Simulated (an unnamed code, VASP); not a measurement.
Given: the input of a run of the unnamed code on CuO.

The input input.yaml:

```yaml
crystal:
  lattice:
    - [1.990968, -2.15355, 0.0]
    - [1.990968, 2.15355, 0.0]
    - [0.0, 0.0, 5.155928]
  atoms:
    - { symbol: Cu, position: [0.501391, -0.00792, -0.003099] }
    - { symbol: Cu, position: [-0.001827, 0.488699, 0.493582] }
    - { symbol: O, position: [0.494269, 0.507184, 0.252127] }
    - { symbol: O, position: [0.508504, 0.500442, 0.741345] }
hamiltonian:
  xc: pbe
  pseudopotentials: { kind: paw }
kpoints:
  mp_grid: { grid: [9, 9, 5] }
scf:
  occupations: { method: fermi_dirac, width: 0.05 }
output:
  forces: true
  stress: true
  eigenvalues: true
```

Potentials or basis: unnamed-code PAW.

The run is started by

```bash
$ dft run input.yaml --threads 2 --pin off --max-ram 5120MiB --backend cpu --events-out ev --progress --plain --runs-dir out
```

Q: Translate it to VASP 6.6.1. Potentials there: VASP PAW PBE potentials, release 64 (Cu, O).

A: As run (the cutoff follows the program's own potentials):

INCAR

```
SYSTEM = CuO
PREC = Accurate
ENCUT = 520
EDIFF = 1E-7
ISMEAR = -1
SIGMA = 0.05
LREAL = .FALSE.
LASPH = .TRUE.
NELM = 100
ALGO = Normal
ISIF = 2
LWAVE = .FALSE.
LCHARG = .FALSE.
GGA = PE
NBANDS = 25
```

KPOINTS

```
regular mesh
0
G
  9 9 5
  0 0 0
```

POSCAR

```
CuO
1.0
    1.9909680000     -2.1535500000      0.0000000000
    1.9909680000      2.1535500000      0.0000000000
    0.0000000000      0.0000000000      5.1559280000
Cu O
2 2
Direct
    0.5013910000     -0.0079200000     -0.0030990000
   -0.0018270000      0.4886990000      0.4935820000
    0.4942690000      0.5071840000      0.2521270000
    0.5085040000      0.5004420000      0.7413450000
```

Potentials or basis: VASP PAW PBE potentials, release 64 (Cu, O).

Command:

```console
$ cat potpaw_PBE.64/Cu/POTCAR potpaw_PBE.64/O/POTCAR > POTCAR
$ mpirun -np 1 vasp_std > vasp.out
```

Both were run:

|  | VASP | unnamed code | unnamed code less VASP |
| --- | --- | --- | --- |
| gap on the k mesh at the Fermi level (eV) | none | none | - |
| pressure (GPa) | 2.4 | 1.7 | -0.69 |
| largest component of the traceless stress (GPa) | 1.00 | 0.93 | -0.079 |
| rms of the force components (eV/Å) | 0.284 | 0.277 | -0.0072 |

Atom by atom the forces differ by 0.008 eV/Å (rms over components). A gap of «none» marks a metal or a gap that the smearing closes. The two sets of potentials don't hold the same shells in valence.

Caveats: the run has no spin polarisation; semilocal functionals often make such compounds metallic where correlation or magnetic order opens a gap, which also shifts bond lengths; the pressure holds a Pulay correction of +0.6 GPa for the finite cutoff (unnamed code).

How long it took:

|  | unnamed code | VASP |
| --- | --- | --- |
| wall time | 13 s | not given |
| run on | 2 threads | 1 core |
| processor | AMD EPYC 7R43 (Zen 3) | Intel Xeon 6975P-C (Granite Rapids) |
| launch command | `dft run input.yaml --threads 2 --pin off --max-ram 5120MiB --backend cpu --events-out ev --progress --plain --runs-dir out` | `mpirun -np 1 vasp_std > vasp.out` |

Each run was timed once on a host shared with other jobs, which can slow it. A time includes anything else that the run computed. The unnamed code was a development build. These times show the scale of the cost.
